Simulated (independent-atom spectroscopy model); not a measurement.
Simulated ion backscattering from a thin film (Rutherford cross sections with L'Ecuyer screening, mean atomic weights, no energy loss or resonances); ideal resolution, and atoms about as light as the ion give no peak. Conditions: 2 MeV ⁴He ions, scattering angle 170°.

Problem. Which composition gives this spectrum?

| energy (keV) | relative intensity |
| --- | --- |
| 1680 | 27.2 |
| 1841 | 100.0 |

In this model the signal per atom, relative to the largest, is 0.272 for the peak at 1680, 1.00 for the peak at 1841.

A. Zr₃Ir
B. Zr₅Ir₃
C. ZrIr₃
D. ZrIr

Solution. D. Assignments: 1680 Zr, 1841 Ir. Intensity over signal per atom gives Zr 27.2/0.272 ≈ 100, Ir 100.0/1.00 ≈ 100, in the ratio 1 : 1.
